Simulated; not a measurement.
## CdSnAs2: equation of state with PBEsol

Crystal: CdSnAs2.

```
Sn Cd As
1.0
    -3.07305    3.07305    6.02116
     3.07305   -3.07305    6.02116
     3.07305    3.07305   -6.02116
Sn Cd As
2 2 4
Cartesian
  0.0000 0.0000 6.0212
  3.0730 0.0000 3.0106
  0.0000 3.0730 3.0106
  0.0000 0.0000 0.0000
  -1.5080 1.5365 7.5265
  1.5365 1.5650 -1.5053
  4.5810 1.5365 1.5053
  1.5365 1.5080 4.5159
```

The cell is a database's computed one.

* Program: an electronic-structure code
* Task: equation of state
* Functional: PBEsol
* Potentials or basis: built-in PAW
* Cutoff: 420 eV
* Density cutoff: 1680 eV
* k mesh: 6 × 6 × 6
* Occupations: fermi-dirac, width 0.05 eV
* Spin: no spin polarisation

The equilibrium volume is 27.99 Å³/atom. The bulk modulus at fixed shape and positions is 55 GPa and the pressure derivative of the bulk modulus is 4.7.

Energy against volume, from the lowest point:
| volume (Å³/atom) | energy (meV/atom) |
| --- | --- |
| 26.725 | 10.57 |
| 27.294 | 2.99 |
| 27.862 | 0.00 |
| 28.431 | 1.08 |
| 28.999 | 5.81 |
| 29.568 | 13.76 |
| 30.137 | 24.60 |

All runs of the series together: 56 s on 4 threads of Intel(R) Xeon(R) Platinum 8488C (Sapphire Rapids), on a shared host.

Caveat: the cell was scaled at fixed shape and fractional positions, which overstates the stiffness of a crystal with free parameters, most of all of layers and chains.
